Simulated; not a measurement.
# InAs: relaxed-ion elastic tensor

Computed with DFT PBEsol, scalar-relativistic, plane waves, PAW. Settings: 420 eV plane-wave cutoff, Γ-centred 12×12×6 mesh, Fermi-Dirac smearing of 0.15 eV. No spin polarisation.

Equilibrium structure at this level:
```yaml
crystal:
  lattice:
    - [4.29530, 0.00000, 0.00000]
    - [-2.14765, 3.71984, 0.00000]
    - [0.00000, 0.00000, 7.05609]
  atoms:
    - { symbol: In, position: [0.66667, 0.33333, 0.50049] }
    - { symbol: In, position: [0.33333, 0.66667, 0.00049] }
    - { symbol: As, position: [0.66667, 0.33333, 0.87501] }
    - { symbol: As, position: [0.33333, 0.66667, 0.37501] }
```

In a metal, frequencies and elastic constants depend on the k mesh and the smearing, soft modes and shear constants most.

Task: Give the relaxed-ion elastic constants (GPa, Voigt order xx yy zz yz xz xy, on the axes of the cell above).

Result:
C11 = 92.5, C12 = 41.3, C13 = 30.8, C22 = 92.5, C23 = 30.8, C33 = 107.3, C44 = 21.5, C55 = 21.5, C66 = 25.6 GPa; the others vanish.

Task: Is the crystal stable against homogeneous strain?

Result: Yes: the least eigenvalue of the tensor is 21.5 GPa.

Task: And the moduli of a polycrystal (Hill averages)?

Result: B = 55 GPa, G = 26 GPa, E = 67 GPa, ν = 0.30.

This wurtzite form isn't the usual stable structure of the compound. The bands only touch here, so at this level the crystal is a zero-gap semiconductor or semimetal, not an ordinary metal; spin–orbit coupling, left out, can open or move such a gap.

Cost: 1 run of about 13 core-minutes, on Intel Xeon 6975P-C (Granite Rapids) (shared hosts).